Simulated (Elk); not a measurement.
**Deep levels in DyMg3**

```
Dy Mg
1.0
     0.00000    3.63700    3.63700
     3.63700    0.00000    3.63700
     3.63700    3.63700    0.00000
Dy Mg
1 3
Direct
  0.00000 0.00000 0.00000
  0.75000 0.75000 0.75000
  0.50000 0.50000 0.50000
  0.25000 0.25000 0.25000
```

Atoms are numbered in the order listed.

The cell is the one relaxed in the Materials Project (mp-1546), not relaxed further here; entries there can be hypothetical.

Where the f shell is localised, expect the real compound to differ from this run without U.

Runs of this kind can end on a higher state of the open shell or of the magnetic order, so this needn't be the ground state of the method.

Method: Elk 11.2.3 with local patches, DFT, PBE, all-electron APW+lo, Dirac cores, scalar-relativistic bands.

Numerical set-up: a Γ-centred 7×7×7 k mesh, Fermi–Dirac smearing of 0.0816 eV, R·Kmax = 8 on the mean sphere radius, lmax = 10, spin-polarised from start moments Dy1 up, ending with a cell moment of 4.59 μB; Elk's stock basis has no local orbital for empty d or f shells, so empty levels can lie too high; no run of a second program bears this one out, and levels, gaps and moments can depend on Elk's basis and start.

Levels are Kohn–Sham eigenvalues in eV below the Fermi level. Cores are solved by the Dirac equation on point nuclei, without Breit or QED terms; the bands are scalar-relativistic. These are initial-state values: measured binding energies are usually larger (except deep s levels of the heaviest atoms), while splittings and shifts carry over better.

Mg2 (sphere radius 2.20 bohr, 10.52 e inside): 1s 1255.16
Mg3 (sphere radius 2.20 bohr, 10.47 e inside): 1s 1255.17

List the core levels of Dy1.

1s 53601.9, 2s 8920.2, 2p1/2 8482.7, 2p3/2 7682.5, 3s 1985.05, 3p1/2 1794.40, 3p3/2 1628.21, 3d3/2 1300.90, 3d5/2 1264.61, 4s 391.76, 4p1/2 316.55, 4p3/2 279.34, 4d3/2 155.56, 4d5/2 148.80.

Run time: the Elk run behind this (4 atoms in its input) took 11 min on one thread of Intel Xeon Platinum 8488C (Sapphire Rapids). Command: `OMP_NUM_THREADS=1 elk`. The host was shared with other jobs, which can slow a run.
